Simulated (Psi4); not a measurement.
**CHF3 (trifluoromethane): a chain of runs**

Wanted: a structure relaxation (SVWN-RPA/6-31G**), then vibrational wavenumbers, then the energy (CCSD(T)/cc-pVDZ) of CHF3 (trifluoromethane). 

The calculation is run with Psi4 1.11.

**The experiment to reproduce.**

NIST CCCBDB quotes, for the gas: dipole moment 1.65 D.

The runs below are set against these values where they give the same quantity.

## Step 1: The structure to begin with

CHF3: 5 atoms, total charge 0, spin state singlet. SMILES: `FC(F)F`. Geometry: relaxed at GFN2-xTB. The run starts from this shape.

Bond lengths: F1–C2 1.328 Å, C2–F3 1.328 Å, C2–F4 1.328 Å, C2–H5 1.104 Å. Angles: F1–C2–F3 108.4°, F1–C2–F4 108.4°, F3–C2–F4 108.4°, F1–C2–H5 110.5°, F3–C2–H5 110.5°, F4–C2–H5 110.5°.

## Step 2: A structure relaxation at SVWN-RPA/6-31G(d,p) (density fitting, Cartesian functions) (run 1)

Contents of input.inp:

```
memory 1600 MB

molecule m {
  0 1
  F     -0.667670    -0.332390     1.075060
  C      0.018950     0.054610     0.006800
  F      1.042420    -0.774930    -0.157420
  F     -0.771270    -0.038770    -1.056390
  H      0.377570     1.091490     0.131950
  units angstrom
  symmetry c1
}

set basis 6-31G**
set geom_maxiter 60

e_tot, wfn = optimize('svwn', return_wfn=True)
```

On the command line:

```
psi4 -n 1 input.inp input.out
```

input.out:

```text
[...]
  Running in c1 symmetry.
[...]
  Nuclear repulsion =  134.276546019310217
[...]
  Multiplicity = 1
[...]
  Nalpha       = 17
  Nbeta        = 17
[...]
    Number of basis functions: 65
[...]
   @DF-RKS iter   1:  -336.61947239012062   -8.31226e-02   5.84592e-03 DIIS/ADIIS
[...]
   @DF-RKS iter   6:  -336.66535408883692   -1.76215e-12   7.78360e-09 DIIS
[...]
    Orbital Energies [Eh]
    ---------------------
    Doubly Occupied:
       1A    -24.151163     2A    -24.151116     3A    -24.151086
       4A    -10.039152     5A     -1.220054     6A     -1.129253
       7A     -1.129178     8A     -0.654624     9A     -0.556679
      10A     -0.546455    11A     -0.546418    12A     -0.417073
      13A     -0.417036    14A     -0.381413    15A     -0.381360
      16A     -0.358009    17A     -0.347190
[...]
  @DF-RKS Final Energy:  -336.66535408883692
   => Energetics <=
    Nuclear Repulsion Energy =            133.8847936094149702
    One-Electron Energy =                -735.4958969461940796
    Two-Electron Energy =                 300.5222300042491952
    DFT Exchange-Correlation Energy =     -35.5764807563069638
    Empirical Dispersion Energy =           0.0000000000000000
    VV10 Nonlocal Energy =                  0.0000000000000000
    Total Energy =                       -336.6653540888369207
[...]
 Multipole Moments:
 ------------------------------------------------------------------------------------
     Multipole            Electronic (a.u.)      Nuclear  (a.u.)        Total (a.u.)
 ------------------------------------------------------------------------------------
 L = 1.  Multiply by 2.5417464519 to convert [e a0] to [Debye]
 Dipole X            :         -0.3772659            0.5419750            0.1647091
 Dipole Y            :         -1.0909541            1.5671318            0.4761777
 Dipole Z            :         -0.1318610            0.1897436            0.0578826
 Magnitude           :                                                    0.5071733
[...]
  -Total Gradient:
     Atom            X                  Y                   Z
    ------   -----------------  -----------------  -----------------
       1       -0.000066903222     0.000170688044     0.000083364888
       2       -0.000040392098    -0.000138006761     0.000059420680
       3        0.000090523080    -0.000116801617    -0.000006390032
       4       -0.000051045376     0.000002468954     0.000002018918
       5        0.000016889286     0.000073837222     0.000015514579
[...]
    Final optimized geometry and variables:
    Molecular point group: c1
    Full point group: C1
    Geometry (in Angstrom), charge = 0, multiplicity = 1:
    F           -0.570432673204    -0.046285189170     1.113267815727
    C            0.117902031965     0.340959368654     0.041351703247
    F            1.144762809981    -0.490339804707    -0.123339268774
    F           -0.674141167756     0.247993432183    -1.024916784960
    H            0.477687899833     1.381218273204     0.167191930423
    Psi4 run time: 0:00:05.91
[...]
```

Standard output:

```text
Optimizer: Optimization complete!
```

Run time: 7.2 s. Hardware: 1 thread of Intel Xeon Platinum 8488C (Sapphire Rapids), shared host; peak memory 0.3 GiB.

Step by step:

```csv
step,energy from the first frame kept (eV),largest force (eV/Å)
0,0.0000,0.2099
1,-0.0011,0.0394
2,-0.0014,0.0104
```

After the run. Bond lengths: F1–C2 1.331 Å, C2–F3 1.331 Å, C2–F4 1.332 Å, C2–H5 1.108 Å. Angles: F1–C2–F3 108.5°, F1–C2–F4 108.5°, F3–C2–F4 108.4°, F1–C2–H5 110.5°, F3–C2–H5 110.5°, F4–C2–H5 110.5°.

## Step 3: Vibrational wavenumbers at SVWN-RPA/6-31G(d,p) (density fitting, Cartesian functions) (run 2)

Contents of input.dat:

```
memory 1600 MB

molecule {
  F     -1.26491086    -0.62786528     2.03840411
  C      0.03585377     0.10392171     0.01277644
  F      1.97633983    -1.46700573    -0.29844445
  F     -1.46089058    -0.07175857    -2.00217806
  H      0.71575078     2.06972632     0.25057957
  units bohr
}

set basis 6-31G**
set t 400.0
set rotational_symmetry_number 3

frequency('svwn')
print_variables()
```

On the command line:

```
psi4 input.dat output.dat -n 1
```

output.dat, shortened:

```text
[...]
  Running in c1 symmetry.
[...]
  Nuclear repulsion =  133.884802599400956
[...]
  Multiplicity = 1
[...]
  Nalpha       = 17
  Nbeta        = 17
[...]
    Number of basis functions: 65
[...]
   @DF-RKS iter   1:  -336.61983282602330   -9.93862e-02   5.83003e-03 ADIIS/DIIS
[...]
  -Total Gradient:
     Atom            X                  Y                   Z
    ------   -----------------  -----------------  -----------------
       1       -0.000066793912     0.000170866717     0.000084622285
       2       -0.000040600754    -0.000137938996     0.000059110158
       3        0.000091912684    -0.000116447003    -0.000008672931
       4       -0.000049793898     0.000001170933     0.000003140427
       5        0.000016929074     0.000073877612     0.000015443285
[...]
   @DF-RKS iter  10:  -336.66535410778016   -5.68434e-14   2.38131e-09 DIIS
[...]
    Orbital Energies [Eh]
    ---------------------
    Doubly Occupied:
       1A    -24.151163     2A    -24.151116     3A    -24.151086
[...]
  @DF-RKS Final Energy:  -336.66535410778016
   => Energetics <=
    Nuclear Repulsion Energy =            133.8848025994009561
    One-Electron Energy =                -735.4959147709538456
    Two-Electron Energy =                 300.5222391217617428
    DFT Exchange-Correlation Energy =     -35.5764810579889996
    Empirical Dispersion Energy =           0.0000000000000000
    VV10 Nonlocal Energy =                  0.0000000000000000
    Total Energy =                       -336.6653541077801606
[...]
 Multipole Moments:
[...]
  ==> Harmonic Vibrational Analysis <==
[...]
  Freq [cm^-1]                 491.7207            495.8203            693.9832
[...]
  IR activ [km/mol]             2.3404              2.3847             12.5108
[...]
  Freq [cm^-1]                1160.4576           1191.6594           1192.5877
[...]
  IR activ [km/mol]            93.9413             192.5782            192.5444
[...]
  Freq [cm^-1]                1372.6572           1372.8525           3013.0193
[...]
  IR activ [km/mol]            108.4108            108.5775            53.3274
[...]
  Total E_0, Enthalpy at 0 [K]                                                         -336.64032899 [Eh]
[...]
  Total H, Enthalpy at  400.00 [K]                                                     -336.63373658 [Eh]
[...]
  Total G, Gibbs energy at  400.00 [K]                                                 -336.67580676 [Eh]
[...]
```

Standard output:

```text
Warning: used thermodynamics relations inappropriate for low-frequency modes: ['491.7207' '495.8203']
```

Run time: 26 s. Hardware: 1 thread of Intel Xeon Platinum 8488C (Sapphire Rapids), shared host; peak memory 0.31 GiB.

## Step 4: A single-point energy at CCSD(T)/cc-pVDZ (run 3)

Contents of chf3.xyz:

```xyz
5
CHF3
F     -0.669362    -0.332252     1.078677
C      0.018973     0.054993     0.006761
F      1.045834    -0.776306    -0.157930
F     -0.773070    -0.037973    -1.059507
H      0.378759     1.095252     0.132601
```

Contents of calc.py:

```python
import psi4

psi4.set_memory('1600 MB')
psi4.set_num_threads(1)
psi4.set_output_file('output.dat', False)

with open('chf3.xyz') as f:
    atoms = ''.join(f.readlines()[2:])
molecule = psi4.geometry('0 1\n' + atoms + '')

psi4.set_options({
    'basis': 'cc-pVDZ',
    'scf_type': 'pk',
    'freeze_core': True,
})

e_tot = psi4.energy("ccsd(t)")
print('E =', round(e_tot, 9))
```

On the command line:

```
python calc.py
```

output.dat:

```text
[...]
  Running in c1 symmetry.
[...]
  Nuclear repulsion =  133.884802674461838
[...]
  Multiplicity = 1
[...]
  Nalpha       = 17
  Nbeta        = 17
[...]
    Number of basis functions: 61
[...]
   @RHF iter   1:  -336.70274782091053   -4.87657e-01   7.69426e-03 ADIIS/DIIS
[...]
   @RHF iter  11:  -336.78921977761905   -6.25278e-13   2.09730e-09 DIIS
[...]
    Orbital Energies [Eh]
    ---------------------
    Doubly Occupied:
       1A    -26.343800     2A    -26.343767     3A    -26.343736
       4A    -11.510650     5A     -1.738400     6A     -1.641431
       7A     -1.641356     8A     -0.986799     9A     -0.844067
      10A     -0.824164    11A     -0.824109    12A     -0.707473
      13A     -0.707417    14A     -0.662367    15A     -0.662317
      16A     -0.645627    17A     -0.588563
[...]
  @RHF Final Energy:  -336.78921977761905
   => Energetics <=
    Nuclear Repulsion Energy =            133.8848026744618380
    One-Electron Energy =                -735.3159615654851677
    Two-Electron Energy =                 264.6419391134042485
    Total Energy =                       -336.7892197776190528
[...]
 Multipole Moments:
 ------------------------------------------------------------------------------------
     Multipole            Electronic (a.u.)      Nuclear  (a.u.)        Total (a.u.)
 ------------------------------------------------------------------------------------
 L = 1.  Multiply by 2.5417464519 to convert [e a0] to [Debye]
 Dipole X            :         -0.3063536            0.5419751            0.2356214
 Dipole Y            :         -0.8859050            1.5671320            0.6812270
 Dipole Z            :         -0.1069854            0.1897433            0.0827578
 Magnitude           :                                                    0.7255595
[...]
      * MP2 total energy                      = -337.479369719575459
[...]
      * CCSD total energy                     = -337.492965767639248
[...]
      * CCSD(T) total energy                  = -337.506159478117468
```

On the terminal:

```text
E = -337.506159478
```

Run time: 11 s. Hardware: 1 thread of Intel Xeon Platinum 8488C (Sapphire Rapids), shared host; peak memory 0.28 GiB.

## Step 5: What came out

| quantity | value |
| --- | --- |
| run 1, SVWN-RPA/6-31G**: total energy at the end | -336.66535 Eh |
| run 1, SVWN-RPA/6-31G**: dipole moment | 1.29 D |
| run 1, SVWN-RPA/6-31G**: HOMO energy | -9.45 eV |
| run 1, SVWN-RPA/6-31G**: LUMO energy | 1.92 eV |
| run 1, SVWN-RPA/6-31G**: HOMO–LUMO gap | 11.36 eV |
| run 2, SVWN-RPA/6-31G**: lowest harmonic wavenumber | 492 cm⁻¹ |
| run 2, SVWN-RPA/6-31G**: highest harmonic wavenumber | 3013 cm⁻¹ |
| run 2, SVWN-RPA/6-31G**: zero-point energy | 65.7 kJ/mol |
| run 2, SVWN-RPA/6-31G**: ideal-gas entropy at 400 K (symmetry number 3 as used) | 66.0 cal/(mol K) |
| run 3, CCSD(T)/cc-pVDZ: total energy | -337.50616 Eh |
| run 3, CCSD(T)/cc-pVDZ: HOMO energy (Hartree–Fock orbitals) | -16.02 eV |
| run 3, CCSD(T)/cc-pVDZ: LUMO energy (Hartree–Fock orbitals) | 5.22 eV |
| run 3, CCSD(T)/cc-pVDZ: HOMO–LUMO gap (Hartree–Fock orbitals) | 21.23 eV |
| run 3, CCSD(T)/cc-pVDZ: correlation energy (4 core orbitals frozen) | -716.9 mEh |
| run 3, CCSD(T)/cc-pVDZ: (T) correction | -13.19 mEh |
| run 3, CCSD(T)/cc-pVDZ: T1 diagnostic | 0.011 |

What this shows: The optimisation (run 1, SVWN-RPA/6-31G**) took 3 steps and changed the energy by -0.001 eV. All 9 modes (run 2, SVWN-RPA/6-31G**) are real, so the shape is a minimum at this level. At SVWN-RPA/6-31G**: The measured dipole moment is 1.65 D (NIST CCCBDB); the computed value is 0.36 D (22 %) too low. The triples (run 3, CCSD(T)/cc-pVDZ) make up 1.8 % of the correlation energy.
